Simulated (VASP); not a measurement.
# AlP (F-43m) in VASP: notebook

One crystal, AlP, is run at these levels: vdW-DF, HSE06+D4; tasks: band structure, density of states.

Program: VASP 6.6.1. These are calculated values, not measurements. Logs are shortened: lines on timing, memory, paths and dates and some standing lists are left out, and cuts for length are marked.

## Step 1: Starting point

The structure is cubic, space group F-43m (No. 216). The conventional cell has a = 5.451 Å, b = 5.451 Å, c = 5.451 Å, α = 90.00°, β = 90.00°, γ = 90.00°. Around P (site symmetry -43m) lie 4 Al at 2.36 Å. Around Al (site symmetry -43m) lie 4 P at 2.36 Å.

## Step 2: Band structure, vdW-DF (cell strained at random at fixed volume)

The input, POSCAR:

```
AlP
1.0
   -0.0094510000      2.7044450000      2.6852490000
    2.7084310000     -0.0430830000      2.7188810000
    2.7067980000      2.7364420000     -0.0414490000
P Al
1 1
Direct
    0.7500000000      0.7500000000      0.7500000000
    0.0000000000      0.0000000000      0.0000000000
```

The input, INCAR.step1:

```
AGGAC    = 0.0          
ALGO     = Normal         # electronic algorithm
EDIFF    = 1E-7           # SCF threshold, eV
ENCUT    = 520            # plane-wave cutoff, eV
GGA      = RE             # functional
ISIF     = 2              # what is computed and relaxed
ISMEAR   = -1             # smearing method
LASPH    = True           # aspherical terms in the spheres
LCHARG   = True           # write CHGCAR
LREAL    = False          # projectors in reciprocal space
LUSE_VDW = True         
LWAVE    = False          # write WAVECAR
NBANDS   = 11             # bands
NELM     = 100            # most SCF steps
PREC     = Accurate       # precision mode
SIGMA    = 0.05           # smearing width, eV
```

The input, KPOINTS.step1:

```
k-points
0
Gamma
  8 8 8
```

The input, INCAR.step2:

```
AGGAC    = 0.0          
ALGO     = Normal         # electronic algorithm
EDIFF    = 1E-7           # SCF threshold, eV
ENCUT    = 520            # plane-wave cutoff, eV
GGA      = RE             # functional
ICHARG   = 11             # starting density
ISIF     = 2              # what is computed and relaxed
ISMEAR   = 0              # smearing method
LASPH    = True           # aspherical terms in the spheres
LCHARG   = False          # write CHGCAR
LREAL    = False          # projectors in reciprocal space
LUSE_VDW = True         
LWAVE    = False          # write WAVECAR
NBANDS   = 11             # bands
NELM     = 100            # most SCF steps
PREC     = Accurate       # precision mode
SIGMA    = 0.05           # smearing width, eV
```

The input, KPOINTS.step2:

```
path XGY,LGZ,NGM,RG
20
line-mode
reciprocal
 0.0000000000  0.5000000000  0.0000000000  X
 0.0000000000  0.0000000000  0.0000000000  G

 0.0000000000  0.0000000000  0.0000000000  G
 0.0000000000  0.0000000000  0.5000000000  Y

 0.0000000000  0.5000000000  0.5000000000  L
 0.0000000000  0.0000000000  0.0000000000  G

 0.0000000000  0.0000000000  0.0000000000  G
 0.5000000000  0.0000000000  0.0000000000  Z

 0.5000000000  0.5000000000  0.0000000000  N
 0.0000000000  0.0000000000  0.0000000000  G

 0.0000000000  0.0000000000  0.0000000000  G
 0.5000000000  0.0000000000  0.5000000000  M

 0.5000000000  0.5000000000  0.5000000000  R
 0.0000000000  0.0000000000  0.0000000000  G
```

Potentials or basis: VASP PAW PBE potentials, release 64 (P, Al).

Launch:

```sh
$ cat potpaw_PBE.64/P/POTCAR potpaw_PBE.64/Al/POTCAR > POTCAR
$ cp INCAR.step1 INCAR
$ cp KPOINTS.step1 KPOINTS
$ mpirun -np 1 vasp_std > vasp.out
$ cp INCAR.step2 INCAR
$ cp KPOINTS.step2 KPOINTS
$ mpirun -np 1 vasp_std > vasp.out
```

OUTCAR:

```text
EDIFF = 1E-7
   ENCUT = 520
   GGA = RE
   ICHARG = 11
   ISIF = 2
   ISMEAR = 0
   LASPH = True
   LREAL = False
   NELM = 100
   PREC = Accurate

 ion  position               nearest neighbor table
   1  0.750  0.750  0.750-   2 2.33   2 2.34   2 2.38   2 2.38
   2  0.000  0.000  0.000-   1 2.33   1 2.34   1 2.38   1 2.38

  LATTYP: Found a triclinic cell.
 ALAT       =     3.8379380556
 B/A-ratio  =     1.4134404676
 C/A-ratio  =     1.0206764245
 COS(alpha) =     0.0008515157
 COS(beta)  =     0.5074508289
 COS(gamma) =     0.7046994049

  Lattice vectors:

 A1 = (  -2.7084310000,   0.0430830000,  -2.7188810000)
 A2 = (  -5.4246800000,   0.0110860000,   0.0078170000)
 A3 = (  -0.0016330000,   2.7795250000,  -2.7603300000)

Analysis of symmetry for initial positions (statically):
=====================================================================
 Subroutine PRICEL returns:
 Original cell was already a primitive cell.

 Routine SETGRP: Setting up the symmetry group for a
 triclinic supercell.

 Subroutine GETGRP returns: Found  1 space group operations
 (whereof  1 operations were pure point group operations)
 out of a pool of  2 trial point group operations.

The static configuration has the point symmetry C_1 .

Analysis of symmetry for dynamics (positions and initial velocities):
=====================================================================
 Subroutine PRICEL returns:
 Original cell was already a primitive cell.

 Routine SETGRP: Setting up the symmetry group for a
 triclinic supercell.

 Subroutine GETGRP returns: Found  1 space group operations
 (whereof  1 operations were pure point group operations)
 out of a pool of  2 trial point group operations.

The dynamic configuration has the point symmetry C_1 .

 Subroutine INISYM returns: Found  1 space group operations
 (whereof  1 operations are pure point group operations),
 and found     1 'primitive' translations

----------------------------------------------------------------------------------------

                                     Primitive cell

  volume of cell :      40.4919

  direct lattice vectors                    reciprocal lattice vectors
    -0.009451000  2.704445000  2.685249000    -0.183697668  0.184523734  0.185915564
     2.708431000 -0.043083000  2.718881000     0.184237289 -0.179493386  0.181424969
     2.706798000  2.736442000 -0.041449000     0.184450369  0.180245953 -0.180885283

  length of vectors
[... 103 lines left out ...]
   IBRION =     -1    ionic relax: 0-MD 1-quasi-New 2-CG
   NFREE  =      0    steps in history (QN), initial steepest desc. (CG)
   ISIF   =      2    stress and relaxation
   ISYM   =      2    0-nonsym 1-usesym 2-fastsym
   POTIM  = 0.5000    time-step for ionic-motion
   TEBEG  =    0.0;   TEEND  =   0.0 temperature during run
   PSTRESS=    0.0 pullay stress
   NELECT =       8.0000    total number of electrons
   NUPDOWN=      -1.0000    fix difference up-down
   EMIN   =  10.00;   EMAX   =-10.00  energy-range for DOS
   EFERMI =   0.00;   METHOD = LEGACY
   ISMEAR =     0;   SIGMA  =   0.05  broadening in eV -4-tet -1-fermi 0-gaus
   EFERMI_NEDOS =   21; number of points for ismear=-14 and -15
   IALGO  =     38    algorithm
   IMIX   =      4    mixing-type and parameters
     AMIX     =   0.40;   BMIX     =  1.00
     AMIX_MAG =   1.60;   BMIX_MAG =  1.00
  volume/ion in A,a.u.               =      20.25       136.63
  Fermi-wavevector in a.u.,A,eV,Ry     =   0.953488  1.801831 12.369596  0.909140
  Thomas-Fermi vector in A             =   2.082148
   LORBIT       =      0    0 simple, 1 ext, 2 COOP (PROOUT), +10 PAW based schemes
   GGA     = RE    functional components
   LHFCALC =     F    Hartree Fock is set to
   AEXX    =    0.0000 exact exchange contribution
   IVDW_NL    =     1    kernel type
   BPARAM     = 6.3000
   IVDW    =     0    specifies the selected vdW correction
   LEPSILON=     F    determine dielectric tensor
   LRPA    =     F    only Hartree local field effects (RPA)
 non-spin polarized calculation
 Gauss-broadening in eV      SIGMA  =   0.05
  energy-cutoff  :      520.00
  volume of cell :       40.49
 maximum number of plane-waves:      1102

 number of electron       7.9999999 magnetization

 Free energy of the ion-electron system (eV)
  ---------------------------------------------------
  ext. energy  EPLUGINS =         0.00000000
  ---------------------------------------------------
  free energy    TOTEN  =        -1.54954173 eV

  energy without entropy =       -1.54954173  energy(sigma->0) =       -1.54954173

 E-fermi :   4.8967     XC(G=0):  -9.0250

 val. band max:        4.6688630578   @ k =   0.0000   0.0000   0.0000
 cond. band min:       6.3989659513   @ k =   0.0000   0.5000   0.5000
 fundamental gap:      1.7301028935
 Fermi energy:         4.8967365414

 k-point     1 :       0.0000    0.5000    0.0000
  band No.  band energies     occupation
      1      -5.2441      2.00000
      2      -0.8160      2.00000
      3       3.8953      2.00000
      4       3.9618      2.00000
      5       7.7451      0.00000
      6       9.5748      0.00000
      7       9.7271      0.00000
      8      13.3175      0.00000
      9      15.9789      0.00000
     10      16.3743      0.00000
     11      16.6001      0.00000
[... 533 lines left out ...]
 k-point    40 :       0.0000    0.0000    0.5000
  band No.  band energies     occupation
      1      -5.2394      2.00000
      2      -0.8160      2.00000
      3       3.8895      2.00000
      4       3.9584      2.00000
      5       7.7334      0.00000
      6       9.5516      0.00000
      7       9.7435      0.00000
      8      13.3131      0.00000
      9      15.9801      0.00000
     10      16.3807      0.00000
     11      16.5989      0.00000

 [... further k-points ...]
[... 5 lines left out ...]
  --------------------------------------------------------------------------------------
  -------------------------------------------------------------------------------------
  Total        9.1362676      8.9816702      9.0908886      0.0491579      0.3101973      0.0373167
  in kB      361.5021142    355.3850340    359.7065676      1.9450709     12.2738267      1.4765412
  external PRESSURE =     358.8645719 kB  Pullay stress =       0.0000000 kB

 VOLUME and BASIS-vectors are now :
 -----------------------------------------------------------------------------
  energy-cutoff  :      520.00
  volume of cell :       40.49
      direct lattice vectors                 reciprocal lattice vectors
    -0.009451000  2.704445000  2.685249000    -0.183697668  0.184523734  0.185915564
     2.708431000 -0.043083000  2.718881000     0.184237289 -0.179493386  0.181424969
     2.706798000  2.736442000 -0.041449000     0.184450369  0.180245953 -0.180885283

 POSITION                                       TOTAL-FORCE (eV/Angst)
 -----------------------------------------------------------------------------------
      4.05433      4.04835      4.02201        -0.117647     -0.018474     -0.021795
      0.00000      0.00000      0.00000         0.117647      0.018474      0.021795
 -----------------------------------------------------------------------------------
    total drift:                               -0.035583     -0.003753     -0.005281

  FREE ENERGIE OF THE ION-ELECTRON SYSTEM (eV)
  ---------------------------------------------------
  free  energy   TOTEN  =        -1.5495417288 eV

  energy  without entropy=       -1.5495417288  energy(sigma->0) =       -1.54954173

Total vdW correction in eV:      1.4357425
```

It took 2.7 min on 1 thread of Intel Xeon Platinum 8488C (Sapphire Rapids), shared host; peak memory 0.41 GiB.

Results:

| Quantity | Value |
| --- | --- |
| Band gap on the k mesh | 1.73 eV, indirect (least direct gap 3.45 eV) |
| Band gap along the path | 1.73 eV, indirect (least direct gap 3.45 eV) |

Levels at the corners of the path, in eV from the valence-band top:
| point | band 1 | band 2 | band 3 | band 4 | band 5 | band 6 | band 7 | band 8 | band 9 |
| --- | --- | --- | --- | --- | --- | --- | --- | --- | --- |
| X | -9.91 | -5.48 | -0.77 | -0.71 | 3.08 | 4.91 | 5.06 | 8.65 | 11.31 |
| Γ | -11.51 | -0.11 | -0.03 | 0.00 | 3.45 | 4.46 | 4.68 | 4.85 | 8.81 |
| Γ | -11.51 | -0.11 | -0.03 | 0.00 | 3.45 | 4.46 | 4.68 | 4.85 | 8.81 |
| Y | -9.91 | -5.48 | -0.78 | -0.71 | 3.06 | 4.88 | 5.07 | 8.64 | 11.31 |
| L | -9.18 | -5.25 | -2.27 | -2.01 | 1.73 | 2.61 | 11.13 | 11.28 | 12.08 |
| Γ | -11.51 | -0.11 | -0.03 | 0.00 | 3.45 | 4.46 | 4.68 | 4.85 | 8.81 |
| Γ | -11.51 | -0.11 | -0.03 | 0.00 | 3.45 | 4.46 | 4.68 | 4.85 | 8.81 |
| Z | -9.81 | -5.48 | -0.87 | -0.80 | 2.86 | 4.74 | 5.05 | 8.55 | 11.46 |
| N | -9.19 | -5.28 | -2.14 | -2.10 | 1.78 | 2.61 | 11.03 | 11.26 | 12.02 |
| Γ | -11.51 | -0.11 | -0.03 | 0.00 | 3.45 | 4.46 | 4.68 | 4.85 | 8.81 |
| Γ | -11.51 | -0.11 | -0.03 | 0.00 | 3.45 | 4.46 | 4.68 | 4.85 | 8.81 |
| M | -9.22 | -5.33 | -2.08 | -2.05 | 1.82 | 2.67 | 11.10 | 11.23 | 12.02 |
| R | -9.78 | -5.48 | -0.90 | -0.82 | 2.81 | 4.73 | 4.99 | 8.51 | 11.51 |
| Γ | -11.51 | -0.11 | -0.03 | 0.00 | 3.45 | 4.46 | 4.68 | 4.85 | 8.81 |

Caveat: the log is that of the step along the path at fixed density, whose energy, stress, charges and moments have no meaning; the PAW data sets were made with another functional, which shifts forces and pressure a little.

## Step 3: Density of states, HSE06+D4

The input, POSCAR:

```
AlP
1.0
    0.0000000000      2.7255000000      2.7255000000
    2.7255000000      0.0000000000      2.7255000000
    2.7255000000      2.7255000000      0.0000000000
P Al
1 1
Cartesian
    4.0882500000      4.0882500000      4.0882500000
    0.0000000000      0.0000000000      0.0000000000
```

The input, INCAR.step1:

```
SYSTEM = AlP
  ALGO = Normal
  EDIFF = 1E-5
  ENCUT = 520
  GGA = PE
  ISIF = 2
  ISMEAR = -5
  LASPH = .True.
  LCHARG = .False.
  LREAL = .False.
  LWAVE = .True.
  NBANDS = 11
  NELM = 80
  PREC = Accurate
  SIGMA = 0.05
```

The input, INCAR.step2:

```
SYSTEM = AlP
  ALGO = Normal
  EDIFF = 1E-7
  ENCUT = 520
  GGA = PE
  HFSCREEN = 0.2
  ISIF = 2
  ISMEAR = -5
  ISTART = 1
  IVDW = 13
  LASPH = .True.
  LCHARG = .False.
  LHFCALC = .True.
  LORBIT = 11
  LREAL = .False.
  LWAVE = .False.
  NBANDS = 11
  NEDOS = 1001
  NELM = 80
  PREC = Accurate
  PRECFOCK = Fast
  SIGMA = 0.05
```

The input, KPOINTS:

```
k-points
0
Gamma
  4 4 4
  0 0 0
```

Potentials or basis: VASP PAW PBE potentials, release 64 (P, Al).

Launch:

```sh
$ cat potpaw_PBE.64/P/POTCAR potpaw_PBE.64/Al/POTCAR > POTCAR
$ cp INCAR.step1 INCAR
$ mpirun -np 1 vasp_std > vasp.out
$ cp INCAR.step2 INCAR
$ mpirun -np 1 vasp_std > vasp.out
```

Run time: 35 s. Hardware: 1 thread of Intel Xeon Platinum 8488C (Sapphire Rapids), shared host; peak memory 0.26 GiB.

The run converged. Its results:

| Quantity | Value |
| --- | --- |
| Free energy | -12.5614 eV |
| Pressure | -1.0 GPa |
| Band gap on the k mesh | 2.29 eV, indirect (least direct gap 4.32 eV) |
| Valence electrons inside the program's atomic spheres | P 2.63; Al 0.85 |
| Dispersion energy per atom | -0.306 eV |

Levels at points of the mesh, in eV from the valence-band top:
```
           k point  band 1  band 2  band 3  band 4  band 5  band 6  band 7  band 8
(0.00, 0.00, 0.00)  -12.79    0.00    0.00    0.00    4.32    5.52    5.52    5.52
(0.50, 0.00, 0.00)  -10.91   -6.13   -0.85   -0.85    3.71    5.78    5.78    9.34
(0.50, 0.50, 0.00)  -10.16   -5.88   -2.33   -2.33    2.29    3.26   12.55   12.55
```

States per cell in windows of 1 eV (zero at the valence-band top; states under -8 eV left out):
```tsv
from (eV)	total	P1_p	Al2_p	Al2_s	P1_s	P1_d	Al2_d
-8.0	0.00	0.00	0.00	0.00	0.00	0.00	0.00
-7.0	0.00	0.00	0.00	0.00	0.00	0.00	0.00
-6.0	1.20	0.22	0.02	0.22	0.04	0.00	0.00
-5.0	0.47	0.09	0.01	0.07	0.03	0.00	0.00
-4.0	0.68	0.17	0.04	0.04	0.02	0.00	0.00
-3.0	1.41	0.40	0.11	0.02	0.01	0.00	0.00
-2.0	1.64	0.53	0.13	0.01	0.00	0.00	0.00
-1.0	0.60	0.22	0.04	0.00	0.00	0.00	0.00
0.0	0.00	0.00	0.00	0.00	0.00	0.00	0.00
1.0	0.00	0.00	0.00	0.00	0.00	0.00	0.00
2.0	0.04	0.00	0.00	0.00	0.00	0.00	0.00
3.0	0.92	0.03	0.05	0.07	0.05	0.00	0.00
4.0	1.12	0.05	0.06	0.10	0.07	0.00	0.00
5.0	0.50	0.04	0.03	0.03	0.01	0.00	0.00
6.0	1.87	0.18	0.15	0.10	0.03	0.00	0.00
7.0	1.66	0.14	0.21	0.05	0.05	0.00	0.00
```

Caveat: the k mesh is coarse (spacing up to 0.50 Å⁻¹), so the values aren't converged, least of all with exact exchange; the PAW data sets were made with another functional, which shifts forces and pressure a little. A k mesh can miss the band edges.

## Step 4: For comparison

An earlier run on the cell as given: functional PBE; potentials or basis VASP PAW PBE potentials, release 64 (P, Al); cutoff 520 eV; k mesh 8 × 8 × 8; occupations fermi-dirac, width 0.05 eV; no spin polarisation.

* Pressure: 2.6 GPa
* Band gap on the k mesh: 1.57 eV, indirect (least direct gap 3.35 eV)

## Step 5: Overview

| task | level | cell | k mesh | smearing | grid for exact exchange (PRECFOCK) | screening parameter | mesh quality | gap on the mesh (eV) | pressure (GPa) |
| --- | --- | --- | --- | --- | --- | --- | --- | --- | --- |
| band structure | vdW-DF | cell strained at random at fixed volume | 8 × 8 × 8 | fermi-dirac 0.05 eV | - | - | not flagged | 1.73 | - |
| density of states | HSE06+D4 | as given | 4 × 4 × 4 | tetrahedron | Fast | 0.2 1/A | coarse | 2.29 | -1.0 |
| single point | PBE | as given | 8 × 8 × 8 | fermi-dirac 0.05 eV | - | - | not flagged | 1.57 | 2.6 |

Alike in all rows: potentials or basis VASP PAW PBE potentials, release 64 (P, Al); no spin polarisation; cutoff (eV) 520.

Caveats: some runs use coarse meshes; the PAW data sets were made with another functional, which shifts forces and pressure a little (some runs).

Total energies depend on the potentials used, so only differences within one code and one set of settings carry meaning.
